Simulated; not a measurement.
ZnGaAsSe (R3m) from a database structure, relaxed with r2SCAN. It is trigonal, R3m (No. 160); a = 4.003 Å, c = 19.700 Å in the conventional setting, 22.78 Å³ an atom. Zn has 1 As at 2.43 Å and 3 Se at 2.48 Å; Ga has 3 As at 2.44 Å and 1 Se at 2.47 Å; As has 1 Zn at 2.43 Å and 3 Ga at 2.44 Å; Se has 1 Ga at 2.47 Å and 3 Zn at 2.48 Å.

The axes x, y and z are those of this cell:
```xyz
4
Lattice="2.0016 1.1556 6.5667 -2.0016 1.1556 6.5667 0.0000 -2.3112 6.5667" Properties=species:S:1:pos:R:3 pbc="T T T"
Zn    0.0000    0.0000    0.0439
Ga    0.0000    0.0000    9.8167
As    0.0000    0.0000    2.4735
Se    0.0000    0.0000   12.2911
```

Unstrained: PBE gives a direct gap of 0.768 eV at Γ. With r2SCAN the gap is 1.279 eV and direct, at Γ. Meshes: PBE 8×8×8, r2SCAN 8×8×8. Strains are changes of length per length. After each strain the atoms were relaxed again with r2SCAN within the symmetry that the strain leaves, so tilts or polar shifts that break it weren't tested; points keep the names that they have in the unstrained zone. The values are computed, spin-unpolarised, and not measurements.

Problem. Apply isotropic -2.59 % on every length. How far does the gap move, against the unstrained cell?

Solution. PBE: the gap goes from 0.768 to 1.248 eV (+0.480 eV). r2SCAN: the gap goes from 1.279 to 1.801 eV (+0.522 eV). The r2SCAN energy rises by 32.0 meV an atom.

Problem. Estimate what biaxial -2.91 % in x and y, z held does to the gap.

Solution. PBE: the gap goes from 0.768 to 1.019 eV (+0.251 eV); with r2SCAN the top three valence levels at Γ, grouped 2+1 from the top over 142 meV, become 2+1 over 418 meV. r2SCAN: the gap goes from 1.279 to 1.559 eV (+0.280 eV). The r2SCAN energy rises by 21.8 meV an atom.

The runs are scalar-relativistic, without spin-orbit coupling.

Wall time of the runs with 4 atoms in the input: PBE single point (3 runs), 11 to 15 s each; r2SCAN single point (3 runs), 27 to 31 s each. They ran on 4 threads of Arm Neoverse N1. Launch command: `dft run input.yaml --threads 4 --pin off --max-ram 4608MiB --backend cpu --events-out ev --progress --plain --runs-dir out`. The times give a sense of scale, and aren't a controlled comparison. The hosts were shared, and the program was a development build.
